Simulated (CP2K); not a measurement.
InGaP2:

```
In Ga P
1.0
     4.05474    0.00000    0.00000
    -2.02737    3.51151    0.00000
    -2.02737   -1.17050    6.63434
In Ga P
1 1 2
Cartesian
  2.0274 1.1705 3.3123
  0.0000 2.3410 6.6300
  2.0274 1.1705 0.7306
  0.0000 2.3410 4.2544
```

The cell comes from a database or a generator and needn't be the stable form of this composition.

Program: CP2K 2026.2. Alike in all runs: task band structure; no spin polarisation; cell as given; k mesh 8 × 8 × 8.

Q: Order these runs on this cell by their band gap on the k mesh, lowest first.
A. level LDA; potentials or basis GTH_POTENTIALS In GTH-PADE-q13, Ga GTH-PADE-q13, P GTH-PADE-q5; TZVP-MOLOPT-PBE-GTH basis; smearing fermi-dirac 0.0259 eV; EPS_DEFAULT 1.0E-10; NGRIDS 5; points a segment of the path (NPOINTS) 6; bands added on the path 2; CUTOFF of the grids 450 Ry
B. level TB-mBJ; potentials or basis POTENTIAL_UZH In GTH-PBE-q13, Ga GTH-PBE-q13, P GTH-PBE-q5; TZVP-MOLOPT-PBE-GTH basis; smearing fermi-dirac 0.01 eV; EPS_DEFAULT 1.0E-9; NGRIDS 5; points a segment of the path (NPOINTS) 8; bands added on the path 2; CUTOFF of the grids 675 Ry
C. level r2SCAN; potentials or basis POTENTIAL_UZH In GTH-SCAN-q13, Ga GTH-SCAN-q13, P GTH-SCAN-q5; TZVP-MOLOPT-SCAN-GTH basis; smearing fermi-dirac 0.1 eV; EPS_DEFAULT 1.0E-9; NGRIDS 4; points a segment of the path (NPOINTS) 6; bands added on the path 4; CUTOFF of the grids 675 Ry

A: A (0.33 eV), B (0.68 eV), C (0.86 eV).

Caveats: spin-orbit coupling is left out, which moves the levels of the heavy elements; the basis of atomic orbitals isn't converged, which shifts pressures, moduli and gaps; this is a model potential without an energy functional, so only levels have meaning (some runs).

Wall time of the runs with 4 atoms in the input: LDA band structure, 46 s; r2SCAN band structure, 91 s; TB-mBJ band structure, 1.8 min. They ran on 4 MPI ranks of Arm Neoverse V2. Launch command: `OMP_NUM_THREADS=1 mpirun -n 4 cp2k.psmp -i ingap2_bands.inp -o ingap2_bands.out`. This isn't a like-for-like benchmark. The hosts were shared, so the times are rough.
